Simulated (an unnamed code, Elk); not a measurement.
**Band table of CdTe**

```yaml
crystal:
  lattice:
    - [0.00000, 3.06656, 3.15856]
    - [3.06656, 0.00000, 3.15856]
    - [3.06656, 3.06656, 0.00000]
  atoms:
    - { symbol: Cd, position: [0.00000, 0.00000, 0.00000] }
    - { symbol: Te, position: [0.50000, 0.50000, 0.50000] }
```

Atoms are numbered in the order listed.

Structure from Materials Project entry mp-2388 (possibly hypothetical), not relaxed further. The listed cell was then made from it by scaling, straining or moving an atom.

Spin–orbit coupling is left out, though it moves levels of the heavy atoms by tenths of an eV or more.

All numbers below come from Elk 11.2.3 with local patches, DFT, PBE, all-electron APW+lo, Dirac cores, scalar-relativistic bands.

Numerical set-up: a Γ-centred 8×8×8 k mesh, Fermi–Dirac smearing of 0.0544 eV, R·Kmax = 8 on the mean sphere radius, lmax = 10, no spin polarisation; the unnamed code's LAPW agrees with Elk's plain run of this crystal in finding no gap (where the two part, Elk's levels and gaps are left out).

Path points, in fractions of the reciprocal vectors: Γ (0.000, 0.000, 0.000), X (0.000, 0.500, 0.500), P (0.250, 0.750, 0.500), N (0.000, 0.500, 0.000), M (0.500, 0.500, 0.000), S (0.368, 0.632, 0.000), S0 (-0.368, 0.368, 0.000). Levels in eV from the Fermi level; bands 9 to 26, counted from the lowest band of the run. The gap is zero.

```
# k(1/Å) point b9 b10 b11 b12 b13 b14 b15 b16 b17 b18 b19 b20 b21 b22 b23 b24 b25 b26
0.000 Γ -11.33 -8.17 -8.15 -8.14 -8.11 -8.11 -0.48 -0.48 -0.29 0.16 7.06 7.19 7.23 7.23 7.86 7.86 8.52 9.56
0.171 - -11.26 -8.19 -8.15 -8.13 -8.12 -8.11 -1.35 -0.60 -0.40 1.27 6.44 6.63 6.71 6.97 8.12 8.38 9.35 9.71
0.341 - -11.07 -8.23 -8.14 -8.13 -8.12 -8.10 -2.21 -0.92 -0.69 2.45 4.82 5.83 6.65 7.09 9.37 9.47 9.96 10.80
0.512 - -10.84 -8.19 -8.14 -8.13 -8.09 -8.08 -2.83 -1.33 -1.08 1.64 5.19 5.56 6.97 7.53 10.38 10.87 10.87 12.01
0.683 - -10.66 -8.16 -8.12 -8.06 -8.05 -7.96 -3.28 -1.71 -1.44 0.16 4.73 7.33 7.56 8.21 10.98 12.41 12.43 12.75
0.854 - -10.58 -8.17 -8.11 -8.03 -8.03 -7.61 -3.64 -1.98 -1.70 -0.89 4.45 8.20 8.91 8.93 11.73 13.15 13.50 13.78
1.024 X -10.57 -8.17 -8.11 -8.02 -8.02 -7.42 -3.82 -2.07 -1.79 -1.27 4.36 8.51 9.28 9.59 12.28 12.93 13.43 13.48
1.190 - -10.54 -8.16 -8.12 -8.03 -8.02 -7.45 -3.72 -2.42 -2.22 -0.31 4.66 7.45 9.07 9.42 11.93 13.05 13.49 14.53
1.356 - -10.49 -8.16 -8.14 -8.07 -8.02 -7.50 -3.45 -2.92 -2.60 1.06 5.45 5.66 7.88 9.81 11.11 13.51 13.72 14.54
1.522 P -10.47 -8.18 -8.11 -8.11 -8.02 -7.53 -3.08 -3.05 -3.05 1.97 4.57 6.58 6.58 10.39 10.39 13.52 13.89 14.80
1.703 - -10.45 -8.19 -8.11 -8.10 -8.03 -7.66 -3.88 -2.71 -2.06 1.99 4.27 6.81 6.81 9.39 10.00 12.95 13.26 14.78
1.884 - -10.42 -8.22 -8.14 -8.11 -8.04 -7.92 -4.45 -1.82 -1.03 2.20 3.74 6.07 7.16 8.95 9.20 12.25 12.30 14.95
2.065 - -10.37 -8.26 -8.22 -8.17 -8.05 -8.04 -4.78 -0.68 -0.32 2.94 3.22 4.57 6.10 9.21 10.39 11.71 11.94 13.30
2.246 N -10.35 -8.30 -8.27 -8.18 -8.05 -8.05 -4.89 -0.10 0.04 2.76 3.97 4.16 4.56 10.05 11.06 11.28 12.31 12.55
2.422 - -10.48 -8.29 -8.26 -8.17 -8.06 -8.06 -4.61 -0.13 -0.02 2.79 4.14 4.38 4.66 9.14 10.12 10.26 13.36 13.77
2.598 - -10.76 -8.26 -8.23 -8.15 -8.08 -8.07 -3.85 -0.20 -0.17 2.71 4.59 5.01 5.03 8.04 8.98 9.03 13.45 14.04
2.773 - -11.05 -8.21 -8.19 -8.14 -8.10 -8.09 -2.77 -0.33 -0.28 2.20 5.28 5.74 5.92 7.57 8.10 8.12 11.31 12.05
2.949 - -11.25 -8.18 -8.16 -8.14 -8.11 -8.11 -1.51 -0.44 -0.33 1.19 6.24 6.63 6.93 7.49 7.65 7.72 9.49 10.41
3.125 Γ -11.33 -8.17 -8.15 -8.14 -8.11 -8.11 -0.48 -0.48 -0.29 0.16 7.06 7.19 7.23 7.23 7.86 7.86 8.52 9.56
3.291 - -11.27 -8.16 -8.16 -8.14 -8.11 -8.11 -1.17 -0.58 -0.58 1.22 5.91 6.56 7.11 7.11 8.37 8.37 9.23 10.21
3.456 - -11.11 -8.17 -8.16 -8.15 -8.09 -8.09 -2.01 -0.85 -0.85 2.14 4.62 5.83 7.18 7.18 9.40 9.40 10.43 10.57
3.622 - -10.90 -8.16 -8.15 -8.11 -8.07 -8.07 -2.65 -1.20 -1.20 1.32 5.24 5.42 7.55 7.55 10.71 10.71 10.81 12.20
3.788 - -10.73 -8.18 -8.14 -8.05 -8.05 -7.92 -3.17 -1.53 -1.53 0.05 4.82 7.10 8.13 8.13 11.34 12.15 12.15 12.99
3.954 - -10.64 -8.19 -8.13 -8.02 -8.02 -7.63 -3.59 -1.76 -1.76 -0.82 4.56 8.63 8.74 8.74 11.99 13.23 13.23 13.95
4.120 M -10.61 -8.19 -8.13 -8.02 -8.02 -7.48 -3.78 -1.84 -1.84 -1.12 4.48 9.03 9.03 9.31 12.46 13.32 13.32 13.79
4.247 - -10.59 -8.19 -8.14 -8.02 -8.02 -7.50 -3.72 -2.43 -1.76 -0.52 4.65 8.58 8.79 9.08 12.47 12.95 13.25 14.66
4.375 - -10.53 -8.18 -8.18 -8.04 -8.02 -7.57 -3.54 -3.16 -1.53 0.28 5.14 7.66 8.27 8.50 11.50 12.84 13.97 14.28
4.502 S -10.46 -8.22 -8.16 -8.07 -8.03 -7.69 -3.74 -3.25 -1.18 1.01 5.64 6.68 7.80 7.98 10.62 12.10 13.38 15.00
4.704 - -10.41 -8.26 -8.16 -8.10 -8.04 -7.88 -4.35 -2.32 -0.74 1.75 5.14 5.64 7.14 8.54 10.33 10.65 13.35 14.43
4.905 - -10.37 -8.29 -8.20 -8.16 -8.05 -8.03 -4.76 -0.96 -0.22 2.78 3.70 4.61 6.00 9.31 10.68 10.83 12.30 13.22
5.106 - -10.35 -8.30 -8.27 -8.18 -8.05 -8.05 -4.89 -0.10 0.04 2.76 3.97 4.16 4.56 10.05 11.06 11.28 12.31 12.55
5.307 - -10.37 -8.29 -8.20 -8.16 -8.05 -8.03 -4.76 -0.96 -0.22 2.78 3.70 4.61 6.00 9.31 10.68 10.83 12.30 13.22
5.508 - -10.41 -8.26 -8.16 -8.10 -8.04 -7.88 -4.35 -2.32 -0.74 1.75 5.14 5.64 7.14 8.54 10.33 10.65 13.35 14.43
5.709 S0 -10.46 -8.22 -8.16 -8.07 -8.03 -7.69 -3.74 -3.25 -1.18 1.01 5.64 6.68 7.80 7.98 10.62 12.10 13.38 15.00
5.887 - -10.40 -8.27 -8.16 -8.10 -8.04 -7.88 -4.16 -2.71 -0.58 1.94 5.35 5.47 6.86 9.11 9.56 10.91 12.30 15.35
6.064 - -10.50 -8.29 -8.20 -8.12 -8.06 -8.01 -4.09 -2.05 -0.04 2.92 4.46 4.73 6.13 8.70 9.79 11.15 11.66 12.95
6.242 - -10.75 -8.28 -8.21 -8.13 -8.08 -8.07 -3.58 -1.37 0.12 3.48 4.06 4.77 5.74 8.05 8.85 10.51 10.88 13.65
6.419 - -11.04 -8.23 -8.18 -8.12 -8.10 -8.10 -2.69 -0.78 -0.09 2.44 5.33 5.62 5.79 7.59 8.14 8.90 10.27 11.40
6.597 - -11.25 -8.19 -8.15 -8.13 -8.12 -8.11 -1.53 -0.41 -0.36 1.23 6.35 6.60 6.91 7.32 7.67 7.90 9.52 9.86
6.775 Γ -11.33 -8.17 -8.15 -8.14 -8.11 -8.11 -0.48 -0.48 -0.29 0.16 7.06 7.19 7.23 7.23 7.86 7.86 8.52 9.56
```

Wall times with 2 atoms in the input: unnamed code, 14 s, on one thread of Arm Neoverse V1 (where recorded). Time covers all that its run computed. Some hosts were shared, so the times are rough. The unnamed code was a development build.
